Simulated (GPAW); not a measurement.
Wanted: an ASE script for a GPAW 26.7.0 run.

```
Task                : band structure
Functional          : RPBE
Potentials or basis : the program's PAW data sets (release 1.2.1) made for this functional
Cutoff              : 800 eV
Basis               : pw
k mesh              : 5 × 5 × 5
Occupations         : fermi-dirac, width 0.05 eV
Spin                : no spin polarisation
Maxiter             : 150
Band path           : GLB1,BZGX,QFP1Z,LP
Band points         : 60
```

The structure of Al2O3 lies in Al2O3.xyz:

```xyz
10
Lattice="2.3988000139 1.3849478338 4.4627087000 -2.3988000139 1.3849478338 4.4627087000 0.0000000000 -2.7698956675 4.4627087000" Properties=species:S:1:pos:R:3 pbc="T T T"
Al     0.0000000000      0.0000000001      9.2806242445
Al     0.0000000000      0.0000000000      4.1075018555
Al     0.0000000000      0.0000000001      6.6940630500
Al     0.0000000000      0.0000000000      0.0000000000
O     -0.6910107818     -1.2972982385      5.4640142376
O     -1.4689986218     -0.0502162279      7.9241118624
O      0.7779878400     -1.2470820105      7.9241118624
O     -0.7779878400      1.2470820106      5.4640142376
O      1.4689986218      0.0502162280      5.4640142376
O      0.6910107818      1.2972982386      7.9241118624
```

Measurements of this composition are mostly on another form, of space group No. 167.

These files were run (other wordings do the same):

run.py

```python
from ase.dft.bandgap import bandgap
from ase.io import read, write
from ase.units import Bohr, GPa
from gpaw import GPAW, PW
from gpaw.elf import elf_from_dft_calculation

atoms = read('Al2O3.xyz')

calc = GPAW(mode=PW(800),
            xc='RPBE',
            kpts={'size': (5, 5, 5), 'gamma': True},
            occupations={'name': 'fermi-dirac', 'width': 0.05},
            nbands=44,
            convergence={'density': 1e-05, 'energy': 1e-05},
            maxiter=150,
            txt='gpaw.txt')
atoms.calc = calc
energy = atoms.get_potential_energy()
forces = atoms.get_forces()
stress = atoms.get_stress()
calc.write('gs.gpw')
write('result.traj', atoms)
print(f'Energy: {energy:.6f} eV')
print('Forces (eV/A):')
print(forces.round(4))
print('Stress (GPa):', (stress / GPa).round(3))
print('Fermi level:', round(calc.get_fermi_level(), 4), 'eV')
print(f'Gap: {bandgap(calc)[0]:.4f} eV, direct: {bandgap(calc, direct=True)[0]:.4f} eV')

# fields on the real-space grid
write('density.cube', atoms, data=calc.get_pseudo_density() * Bohr**3)
write('potential.cube', atoms, data=calc.get_electrostatic_potential())
write('elf.cube', atoms, data=elf_from_dft_calculation(calc).data)

path = atoms.cell.bandpath('GLB1,BZGX,QFP1Z,LP', npoints=60, eps=1e-4)
bs_calc = calc.fixed_density(kpts=path, symmetry='off', nbands=64,
                             convergence={'bands': 'CBM+6.0', 'eigenstates': 1e-6}, txt='bands.txt')
bs = bs_calc.band_structure()
bs.write('bs.json')
print(f'Gap on the path: {bandgap(bs_calc)[0]:.4f} eV')
```

Potentials or basis: the program's PAW data sets (release 1.2.1) made for this functional, pw.

Run with:

```bash
$ OMP_NUM_THREADS=1 python run.py
```

Results of the run:

- Pressure: 15.4 GPa
- Largest force: 0.452 eV/Å
- Band gap on the k mesh: 6.21 eV, indirect (least direct gap 6.22 eV)
- Band gap along the path: 6.20 eV, indirect (least direct gap 6.22 eV)

Wall time 5.1 min on 1 thread of Arm Neoverse V2, on a shared host, peak memory 0.75 GiB.
